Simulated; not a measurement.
**Electric field gradients in NaAlO$_{2}$**

```
Na Al O
1.0
     1.44992    0.83711    5.36283
    -1.44992    0.83711    5.36283
     0.00000   -1.67423    5.36283
Na Al O
1 1 2
Direct
  0.00000 0.00000 0.00000
  0.50000 0.50000 0.50000
  0.77049 0.77049 0.77049
  0.22951 0.22951 0.22951
```

Atom numbers follow the list: Na1, Al2, O3, O4.

Structure from Materials Project entry mp-7748 (possibly hypothetical), not relaxed further.

All numbers are computed: DFT, PBEsol, all-electron PAW with datasets made for the crystal, scalar-relativistic; DFT, PBEsol, PAW with the program's default frozen-core files, scalar-relativistic.

For the crystal-made all-electron datasets (AE datasets): a Γ-centred 12×12×12 k mesh, Fermi–Dirac smearing of 0.01 eV, cutoff 400 eV (chosen by the program for this cell), no spin polarisation. PAW takes a cutoff of 420 eV at this cell (files made with PBE, cores remade for this functional). The runs share mesh, smearing and spin set-up.

Vzz is the principal value of largest size of the traceless field-gradient tensor, in 10²¹ V/m², and η = (Vxx − Vyy)/Vzz with |Vzz| ≥ |Vyy| ≥ |Vxx|.

```tsv
site	site symmetry	Vzz (η), AE datasets	Vzz (η), PAW
Na1	-3m	-1.71 (η = 0.00)	-1.70 (η = 0.00)
Al2	-3m	0.85 (η = 0.00)	0.83 (η = 0.00)
O3	3m	-1.48 (η = 0.00)	-1.50 (η = 0.00)
```

The Cartesian tensor at Na1 from AE datasets, in 10²¹ V/m²:

```
 0.85  0.00  0.00
 0.00  0.85  0.00
 0.00  0.00 -1.71
```

**Question.** Taking Q(O-17) = -0.0256 b, what quadrupole coupling constant follows at O3 from AE datasets?

**Answer.** Cq = eQVzz/h = 24.180 MHz × -0.0256 × (-1.48) = 0.916 MHz.

**Question.** Taking Q(Na-23) = 0.104 b, what quadrupole coupling constant follows at Na1 from AE datasets?

**Answer.** Cq = eQVzz/h = 24.180 MHz × 0.104 × (-1.71) = -4.3 MHz.

Run times: of two timed runs behind this (inputs of 4 atoms), the shorter took 28 s of wall time and the longer 43 s, on one thread (processor not recorded). The program was a development build.
